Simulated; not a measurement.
Write the native input for the program that does the following.

| Property | Result |
| --- | --- |
| Task | band structure |
| Functional | PBEsol |
| Potentials or basis | all-electron LAPW, scalar-relativistic |
| Cutoff | 128 eV (chosen from the basis error) |
| Basis error allowed | 0.001 eV/atom |
| k mesh | 4 × 4 × 4 |
| Occupations | fermi-dirac, width 0.05 eV |
| Spin | no spin polarisation |

Crystal: TlI.

```
CELL_PARAMETERS angstrom
4.19800 0.00000 0.00000
0.00000 4.19800 0.00000
0.00000 0.00000 4.19800
ATOMIC_POSITIONS crystal
Tl 0.00000 0.00000 0.00000
I 0.50000 0.50000 0.50000
```

The input as run:

input.yaml

```yaml
crystal:
  lattice:
    - [4.198, 0.0, 0.0]
    - [0.0, 4.198, 0.0]
    - [0.0, 0.0, 4.198]
  atoms:
    - { symbol: Tl, position: [0.0, 0.0, 0.0] }
    - { symbol: I, position: [0.5, 0.5, 0.5] }
kpoints:
  mp_grid: { grid: [4, 4, 4] }
  band_path:
    path:
      - [0.0, 0.0, 0.0]
      - [0.0, 0.5, 0.0]
      - [0.5, 0.5, 0.0]
      - [0.0, 0.0, 0.0]
      - [0.5, 0.5, 0.5]
      - [0.0, 0.5, 0.0]
    npoints: 10
scf:
  occupations: { method: fermi_dirac, width: 0.05 }
hamiltonian:
  xc: pbesol
  pseudopotentials: { kind: all_electron, lapw: { basis_error: 0.001 } }
output:
  forces: true
  stress: true
  eigenvalues: true
```

Potentials or basis: all-electron LAPW, scalar-relativistic.

Run with:

```bash
$ dft run input.yaml --threads 1 --pin off --max-ram 3072MiB --backend cpu --events-out ev --progress --plain --runs-dir out
```

Results of the run:

```json
{
  "Pressure": "-0.7 GPa",
  "Band gap on the k mesh": "1.59 eV, indirect (least direct gap 1.85 eV)",
  "Band gap along the path": "1.55 eV, indirect (least direct gap 1.85 eV)"
}
```

Caveat: spin-orbit coupling is left out, which as a rule narrows the gap of such compounds by several tenths of an eV.

It took 6.2 s on 1 thread of Intel(R) Xeon(R) Platinum 8488C (Sapphire Rapids), on a shared host, peak memory 0.3 GiB.
